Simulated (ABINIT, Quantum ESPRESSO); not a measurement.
## The electronic dielectric constant of 6 crystals: PBEsol beside LDA

Computed electronic dielectric constant at each level. The value is the mean of the clamped-ion tensor's diagonal. Brackets give the space group and the cell's volume in Å³ per atom. Not every cell is the stable form of its formula. Spin polarisation and spin-orbit coupling are off unless named.

- PBEsol: Quantum ESPRESSO (GBRV 1.5 PBEsol) for ScF3, CsH, BaC2, CaC2, BaH2; ABINIT (PseudoDojo NC SR PBEsol v0.4.1 standard) for MgS; cutoffs 612 to 1034 eV; k meshes of 144 to 512 points
- LDA: Quantum ESPRESSO (GBRV 1.5 LDA) for ScF3, CsH, BaC2, CaC2, BaH2; ABINIT (PseudoDojo NC SR LDA v0.4.1 standard) for MgS; cutoffs 612 to 1088 eV; k meshes of 144 to 512 points

| crystal | PBEsol | LDA |
| --- | --- | --- |
| ScF3 (Pm-3m; 16.15) | 2.249 | 2.263 |
| CsH (Fm-3m; 32.40) | 3.172 | 3.275 |
| BaC2 (I4/mmm, 3 atoms; 23.53) | 3.510 | 3.524 |
| CaC2 (I4/mmm, 3 atoms; 15.97) | 4.030 | 4.061 |
| MgS (F-43m; 22.74) | 4.153 | 4.198 |
| BaH2 (P6_3/mmc, 6 atoms; 17.40) | 5.225 | 5.346 |

LDA lies above PBEsol in 6 of 6 crystals, with a median shift of +0.9 % (+0.4 % for BaC2 to +3.2 % for CsH). The figures use the values as printed. Crystals with small gaps need finer meshes and spin-orbit coupling for this value. Values hold for the database cell as given, which isn't always the measured one. LDA stands for any of its common fits to the electron gas. Columns can differ in potentials, cutoffs and task within a row, which adds scatter of its own.

Timing: wall time, on one thread of various AMD EPYC, Arm Neoverse and Intel Xeon processors: Quantum ESPRESSO (10 runs, 2 to 6 atoms), 75 s to 11 min each. The hosts were shared, so the times are rough. Quantum ESPRESSO was version 7.5.
